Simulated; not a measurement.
## CuI: pressure against volume, fitted

```xyz
4
Lattice="4.3100 0.0000 0.0000 -2.1550 3.7326 0.0000 0.0000 0.0000 7.0900" Properties=species:S:1:pos:R:3 pbc="T T T"
Cu    0.0000    2.4884    0.0000
Cu    2.1550    1.2442    3.5450
I     0.0000    2.4884    2.7296
I     2.1550    1.2442    6.2747
```

Atom numbers follow the list: Cu1, Cu2, I3, I4.

Conventional cell: a = 4.310 Å, b = 4.310 Å, c = 7.090 Å, α = 90.00°, β = 90.00°, γ = 120.00°. Around Cu (atom 1) lie 4 I at 2.62 to 2.73 Å. Around I (atom 3) lie 4 Cu at 2.62 to 2.73 Å.

The cell is COD entry 9008867, as deposited and not checked against the literature; nothing was relaxed.

Spin–orbit coupling is left out, though it moves levels of the heavy atoms by tenths of an eV or more.

All numbers below come from DFT, PBE, all-electron LAPW, scalar-relativistic.

Settings: a Γ-centred 11×11×6 k mesh, Fermi–Dirac smearing of 0.03 eV, basis error target 1 meV/atom, no spin polarisation.

The cell is scaled evenly. Fractional coordinates are held (clamped ions).

```csv
V (Å³/atom),P (GPa)
26.804,2.24
27.374,1.25
27.945,0.37
28.230,-0.03
28.515,-0.40
28.800,-0.76
29.085,-1.09
29.655,-1.69
```

(1) Fit a third-order Birch–Murnaghan curve to the pressures.

(2) Predict the pressure at the withheld volume, 30.226 Å³/atom.

## Answers

(1) P = (3B0/2)(y^(7/2) − y^(5/2))[1 + (3/4)(B0′ − 4)(y − 1)] with y = (V0/V)^(2/3) fits within 0.01 GPa for V0 = 28.209 Å³/atom, B0 = 38.5 GPa and B0′ = 5.15.

(2) There y = 0.9550, so the fit gives -2.22 GPa; the run gave -2.22 GPa.

Run times: 9 timed runs behind this (inputs of 4 atoms) took 1.9 to 6.3 min of wall time each (median 4.5 min), on one thread of Arm Neoverse V1 or Intel Xeon 6975P-C (Granite Rapids), where recorded. Launch command of the longest: `dft run input.yaml --threads 1 --pin off --max-ram 3072MiB --backend cpu --events-out ev --progress --plain --runs-dir out`. Some hosts were shared, so the times are rough. The program was a development build.
